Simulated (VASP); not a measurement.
Here is a VASP 6.6.1 calculation.

The input INCAR:

```
SYSTEM = ZnCdSe2
PREC = Accurate
ENCUT = 520
EDIFF = 1E-6
ISMEAR = -1
SIGMA = 0.05
LREAL = .False.
LASPH = .True.
NELM = 80
ALGO = Normal
ISIF = 2
LWAVE = .False.
LCHARG = .False.
GGA = 91
NBANDS = 26
```

The input KPOINTS:

```
regular mesh
0
Gamma
  5 5 4
  0 0 0
```

Contents of POSCAR:

```
ZnCdSe2
1.0
    4.1504522600      0.0000000000      0.0000000000
    0.0000000000      4.1504522600      0.0000000000
    0.0000000000      0.0000000000      5.9619723100
Cd Se Zn
1 2 1
Direct
    0.0000000000      0.0000000000      0.0000000000
    0.5000000000      0.0000000000      0.2739225900
    0.0000000000      0.5000000000      0.7260774100
    0.5000000000      0.5000000000      0.5000000000
```

KPOINTS_OPT

```
path GXMGZRAZ,XR,MA
20
line-mode
reciprocal
 0.0000000000  0.0000000000  0.0000000000  G
 0.0000000000  0.5000000000  0.0000000000  X

 0.0000000000  0.5000000000  0.0000000000  X
 0.5000000000  0.5000000000  0.0000000000  M

 0.5000000000  0.5000000000  0.0000000000  M
 0.0000000000  0.0000000000  0.0000000000  G

 0.0000000000  0.0000000000  0.0000000000  G
 0.0000000000  0.0000000000  0.5000000000  Z

 0.0000000000  0.0000000000  0.5000000000  Z
 0.0000000000  0.5000000000  0.5000000000  R

 0.0000000000  0.5000000000  0.5000000000  R
 0.5000000000  0.5000000000  0.5000000000  A

 0.5000000000  0.5000000000  0.5000000000  A
 0.0000000000  0.0000000000  0.5000000000  Z

 0.0000000000  0.5000000000  0.0000000000  X
 0.0000000000  0.5000000000  0.5000000000  R

 0.5000000000  0.5000000000  0.0000000000  M
 0.5000000000  0.5000000000  0.5000000000  A
```

Potentials or basis: VASP PAW PBE potentials, release 64 (Cd, Se, Zn).

Launch:

```bash
$ cat potpaw_PBE.64/Cd/POTCAR potpaw_PBE.64/Se/POTCAR potpaw_PBE.64/Zn/POTCAR > POTCAR
$ mpirun -np 1 vasp_std > vasp.out
```

(1) What does it give for the largest force?

(2) Predict the band gap on the k mesh.

(3) What does it give for the pressure?

(4) What does it give for the band gap along the path?

Answers

(1) 0.013 eV/Å.

(2) 0.77 eV, direct.

(3) 1.9 GPa.

(4) 0.77 eV, direct.

Caveat: the PAW data sets were made with another functional, which shifts forces and pressure a little.

Cost: the PW91 band structure behind this (4 atoms in its input) took 2.2 min of wall time on one MPI rank of AMD EPYC 9R45 (Zen 5). The host was shared, so the time is rough.
